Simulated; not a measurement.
**LaNiC2 under changes of volume**

One of the cells (13.876 Å³/atom); the others are scaled copies at fixed shape and fractional positions:

```
La Ni C
1.0
     3.99680    0.00000    0.00000
     0.00000    2.26940    3.05973
     0.00000   -2.26940    3.05973
La Ni C
1 1 2
Direct
  0.00000 0.00054 0.00054
  0.50000 0.61158 0.61158
  0.50000 0.15180 0.45108
  0.50000 0.45108 0.15180
```

The cell is a database's computed one.

* Program: an electronic-structure code
* Functional: PBE
* Potentials or basis: built-in PAW
* Cutoff: 420 eV (not typed: the program's choice for these potentials)
* k mesh: 7 × 7 × 7
* Occupations: fermi-dirac, width 0.05 eV
* Spin: non-collinear spin, ferromagnetic start, spin-orbit coupling
* Starting moments: [[0.0, 0.0, 0.0], [0.0, 0.0, 1.0], [0.0, 0.0, 0.0], [0.0, 0.0, 0.0]] μB

```tsv
volume (Å³/atom)	energy over the lowest point (meV/atom)	pressure (GPa)	largest force (eV/Å)
13.044	35.88	12.9	1.165
13.321	17.28	8.7	0.795
13.599	5.54	4.9	0.447
13.876	0.00	1.5	0.120
14.154	?	?	?
14.431	5.15	-4.3	0.480
14.709	14.79	-6.8	0.754
```

Task: What does the run at 14.154 Å³/atom give?

Result: Energy over the lowest point 0.06 meV/atom; pressure -1.5 GPa; largest force 0.190 eV/Å.

Worked out: A Birch-Murnaghan fit of order 3 (a polynomial in V^(-2/3)) to the other rows has its minimum at 14.01 Å³/atom with B0 = V·E''(V) = 155 GPa and B' = 4.3 at fixed shape and positions, which overstates the stiffness. It gives 0.07 meV/atom at 14.154 Å³/atom, against the run's 0.06, and -dE/dV = -1.5 GPa, against -1.5.

Energies are extrapolated to zero smearing.

Caveats: the starting moments weren't kept; the thresholds are loose for stress; forces of over 1 eV/Å show positions far from the minimum, so gaps and moduli don't describe the material at rest (some runs).

Run times: 7 timed runs behind this (PBE single point with spin-orbit coupling; inputs of 4 atoms) took 63 to 90 s of wall time each (median 69 s), on 2 threads of Arm Neoverse V2. Launch command: `dft run input.yaml --threads 2 --pin off --max-ram 5120MiB --backend cpu --events-out ev --progress --plain --runs-dir out`. The hosts were shared with other jobs. The program was a development build.
